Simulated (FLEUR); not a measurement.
MoPt2: equation of state with r2SCAN

MoPt2:

```
Pt Mo
1.0
    -1.37400    1.95750    4.11900
     1.37400   -1.95750    4.11900
     1.37400    1.95750   -4.11900
Pt Mo
2 1
Direct
  0.35300 0.35300 0.00000
  0.64700 0.64700 0.00000
  0.00000 0.00000 0.00000
```

```
Program                  : FLEUR MaX-R8.1 (later development tree)
Task                     : equation of state
Functional               : r2SCAN
Potentials or basis      : all-electron
Basis                    : FLAPW
Kmax                     : 4.76 1/bohr
k mesh                   : 12 × 12 × 12
Occupations              : fermi-dirac, width 0.05 eV
Spin                     : no spin polarisation
Gmax                     : 14.7 1/bohr
Muffin-tin radii         : Pt 2.06, Mo 2.33 bohr
lmax                     : Pt 8, Mo 10
lnonsphr                 : Pt 8, Mo 10
Local orbitals a species : Pt 5, Mo 5
```

```json
{
 "Equilibrium volume": "15.57 Å³/atom",
 "Bulk modulus at fixed shape and positions": "279 GPa"
}
```

Energy against volume, from the lowest point:
```tsv
volume (Å³/atom)	energy (meV/atom)
13.885	198.30
14.180	129.23
14.771	39.08
15.362	2.06
15.658	0.00
```

Caveat: the meta-GGA is that of a development version, with a GGA for the radial functions and cores and without core tails; the cell was scaled at fixed shape and fractional positions, which overstates the stiffness of a crystal with free parameters, most of all of layers and chains. The run has no spin-orbit coupling, so splittings on Pt are missing.
